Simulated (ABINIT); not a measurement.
CSO:

```
S O C
1.0
     3.29399    1.90179    2.02352
    -3.29399    1.90179    2.02352
     0.00000   -3.80357    2.02352
S O C
1 1 1
Direct
  0.54100 0.54100 0.54100
  0.99149 0.99149 0.99149
  0.79770 0.79770 0.79770
```

The cell comes from a database or a generator and needn't be the stable form of this composition.

- Program: ABINIT 10.8.3 (patched build)
- Task: relaxation of cell and atoms
- Functional: LDA
- Potentials or basis: PseudoDojo NC SR LDA v0.4.1 standard
- Cutoff: 1143 eV
- k mesh: 5 × 5 × 5
- Occupations: fermi-dirac, width 0.05 eV
- Spin: no spin polarisation

At the start: pressure -2.3 GPa; volume 25.35 Å³/atom.

Q: Where does the relaxation end?

A: Over 16 steps the energy falls by 40.4 meV/atom and the volume is 18.03 Å³/atom (-28.9 %); space group R3m (No. 160, to 0.05 Å).

Step by step:
```
step  energy change (eV)  largest force (eV/Å)  pressure (GPa)  volume (Å³)
   1              0.0000                1.3597           -2.28        76.06
   2              0.0013                1.8270            0.38        75.53
   3             -0.0135                0.1354           -0.79        75.54
   4             -0.0147                0.0995           -0.83        75.35
   5             -0.0924                2.0050           -0.97        58.57
   6             -0.1071                1.5442           -0.22        53.65
   7             -0.1180                0.3632           -0.76        55.17
   8             -0.1191                0.1056           -0.20        54.82
   9             -0.1192                0.0253            0.01        54.59
  10             -0.1194                0.0215            0.09        54.48
  11             -0.1200                0.1089            0.30        54.12
  12             -0.1206                0.1277            0.34        53.93
  13             -0.1210                0.0715            0.18        53.95
  14             -0.1211                0.0160            0.04        54.05
  15             -0.1211                0.0010            0.00        54.08
  16             -0.1211                0.0001            0.00        54.09
```

Final structure:
```cif
data_structure
_symmetry_space_group_name_H-M 'P 1'
_symmetry_Int_Tables_number 1
_cell_length_a 3.8223
_cell_length_b 3.8223
_cell_length_c 3.8223
_cell_angle_alpha 97.904
_cell_angle_beta 97.904
_cell_angle_gamma 97.904
_cell_volume 54.09
loop_
_atom_site_label
_atom_site_type_symbol
_atom_site_fract_x
_atom_site_fract_y
_atom_site_fract_z
_atom_site_occupancy
S1 S 0.52417 0.52417 0.52417 1
O1 O 0.00614 0.00614 0.00614 1
C1 C 0.79989 0.79989 0.79989 1
```

Caveat: the volume moved by over 15 %.

The LDA cell relaxation behind this (3 atoms in its input) took 17 min (wall time) on one thread of Arm Neoverse V2. Launch command: `abinit run.abi > log 2>&1`. The host was shared with other jobs, which can slow a run.
